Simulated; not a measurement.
CsFe2As2, 5 atoms in the cell. It takes space group I4/mmm (No. 139, tetragonal). Conventional cell: a = 3.672 Å, b = 3.672 Å, c = 16.013 Å, α = 90.00°, β = 90.00°, γ = 90.00°. Around Cs (site symmetry 4/mmm) lie 8 As at 3.60 Å and 4 Cs at 3.67 Å. As (site symmetry 4mm) is surrounded by 4 Fe at 2.38 Å. Around Fe (site symmetry -4m2) lie 4 As at 2.38 Å and 4 Fe at 2.60 Å. The cell is a database's computed one.

- Program: an electronic-structure code
- Task: single point
- Functional: PBE
- Potentials or basis: built-in PAW
- Cutoff: 420 eV (not typed: the program's choice for these potentials)
- k mesh: 9 × 9 × 9
- Occupations: fermi-dirac, width 0.05 eV
- Spin: collinear spin, program default start
- Fixed moment: 0 μB

Potentials or basis: built-in PAW.

The run is started by

```console
$ dft run input.yaml --threads 2 --pin off --max-ram 5632MiB --backend cpu --events-out ev --progress --plain --runs-dir out
```

Hardware: 2 threads of Arm Neoverse V1, with other jobs on the host.

Task: Estimate the wall time of this run.

Result: It took 15 s on 2 threads of Arm Neoverse V1, on a shared host, peak memory 0.7 GiB. Counts: scf iterations 14, plane waves 2127, k points 75, bands 43.
